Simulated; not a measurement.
A run of the program:

The input input.yaml:

```yaml
crystal:
  lattice:
    - [4.8238, 0.0, 0.0]
    - [0.0, 5.7504, 0.0]
    - [-0.1027632717, 0.0, 4.9890417637]
  atoms:
    - { symbol: W, position: [0.0, 0.8147, 0.75] }
    - { symbol: W, position: [0.0, 0.1853, 0.25] }
    - { symbol: Mn, position: [0.5, 0.3134, 0.75], spin: 4.0, spin_axis: [4.0, 0.0, 0.0] }
    - { symbol: Mn, position: [0.5, 0.6866, 0.25], spin: 4.0, spin_axis: [4.0, 0.0, 0.0] }
    - { symbol: O, position: [0.2132, 0.8974, 0.4394] }
    - { symbol: O, position: [0.7868, 0.8974, 0.0606] }
    - { symbol: O, position: [0.7868, 0.1026, 0.5606] }
    - { symbol: O, position: [0.2132, 0.1026, 0.9394] }
    - { symbol: O, position: [0.2524, 0.6293, 0.8918] }
    - { symbol: O, position: [0.7476, 0.6293, 0.6082] }
    - { symbol: O, position: [0.7476, 0.3707, 0.1082] }
    - { symbol: O, position: [0.2524, 0.3707, 0.3918] }
hamiltonian:
  xc: r2scan
  pseudopotentials: { kind: paw_fr }
magnetization:
  noncollinear: true
  spin_orbit: true
kpoints:
  mp_grid: { grid: [6, 5, 6] }
  band_path:
    path:
      - [[0.0, 0.0, 0.0], [0.0, 0.0, 0.5], [-0.4902543451, 0.0, 0.5104440774], [-0.5, 0.0, 0.5], [-0.5, 0.5, 0.5], [-0.5097456549, 0.5, 0.4895559226], [-0.5, 0.5, 0.0], [-0.5, 0.0, 0.0], [-0.5097456549, 0.0, 0.4895559226]]
      - [[-0.4902543451, 0.5, 0.5104440774], [0.0, 0.5, 0.5], [0.0, 0.5, 0.0]]
      - [[0.0, 0.0, 0.5], [0.0, 0.5, 0.5]]
    npoints: 10
scf:
  occupations: { method: fermi_dirac, width: 0.05 }
  n_extra_bands: 30
output:
  forces: true
  stress: true
  eigenvalues: true
  fatbands: false
```

Potentials or basis: built-in PAW.

Launch:

```sh
$ dft run input.yaml --threads 4 --pin off --max-ram 11264MiB --backend cpu --events-out ev --progress --plain --runs-dir out
```

Hardware: 4 threads of Intel(R) Xeon(R) CPU @ 2.60GHz (Ice Lake), on a shared host.

Q: Estimate the wall time of this run.

A: Run time: 5.4 min on 4 threads of Intel(R) Xeon(R) CPU @ 2.60GHz (Ice Lake), with other jobs on the host, peak memory 3.8 GiB. Counts: scf iterations 16, plane waves 3511, k points 60, bands 136.
